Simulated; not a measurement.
# Electric field gradients in KAlH₄

The cell is a Materials Project structure (computed, not necessarily an observed phase), ions relaxed with PBE at fixed cell.

Space group Pnma (No. 62); a = 8.7681, b = 5.7201, c = 7.2713 Å.

```
site  Wyckoff  site symmetry       x       y       z
   K       4c            .m.  0.8242  0.7500  0.8352
  Al       4c            .m.  0.5703  0.2500  0.8206
  H9       8d              1  0.9201  0.9799  0.1876
 H17       4c            .m.  0.7178  0.2500  0.9570
 H21       4c            .m.  0.0900  0.7500  0.4333
```

One atom of each set is listed.

The numbers come from a DFT calculation (PBE, plane waves and PAW, scalar-relativistic, 420 eV cutoff, Γ-centred 3×5×4 k-points, Fermi–Dirac smearing 0.02 eV).

C_Q = eQV_zz/h, which is 24.18 MHz for Q = 1 b and V_zz = 10²¹ V/m²; η = (V_xx − V_yy)/V_zz.

K-39: I = 3/2, Q = 60.30 mb; ²⁷Al: I = 5/2, Q = 146.6 mb; 2H: I = 1, Q = 2.858 mb. Quadrupole moments are those of Pyykkö's year-2017 table.

Question: Give the quadrupolar parameters of the distinct sites.

Answer: 

```json
{"site": "K", "atoms": "4", "first shell": "10 H at 2.66–3.14 Å", "V_zz (10²¹ V/m²)": "-0.60", "η": "0.64", "C_Q (MHz)": "-0.869"}
{"site": "Al", "atoms": "4", "first shell": "4 H at 1.63 Å", "V_zz (10²¹ V/m²)": "-0.38", "η": "0.66", "C_Q (MHz)": "-1.33"}
{"site": "H9", "atoms": "8", "first shell": "1 Al at 1.63 Å; also 3 K at 2.73–3.00 Å", "V_zz (10²¹ V/m²)": "0.85", "η": "0.04", "C_Q (MHz)": "0.059"}
{"site": "H17", "atoms": "4", "first shell": "1 Al at 1.63 Å; also 3 K at 2.77–3.14 Å", "V_zz (10²¹ V/m²)": "0.87", "η": "0.03", "C_Q (MHz)": "0.060"}
{"site": "H21", "atoms": "4", "first shell": "1 Al at 1.63 Å; also 1 K at 2.66 Å", "V_zz (10²¹ V/m²)": "0.99", "η": "0.00", "C_Q (MHz)": "0.069"}
```

At H9, H17 and H21 V_zz points along its bond to Al (within 2°) in each case.

A run of the calculation behind this (24 atoms in its input) took 10 s on 4 threads of Intel Xeon Platinum 8488C (Sapphire Rapids), with a peak memory of 1 GiB. Command: `dft run input.yaml --threads 4 --pin off --max-ram 10240MiB --backend cpu --events-out ev --progress --plain --runs-dir out`. The host was shared with other jobs. The program was a development build.
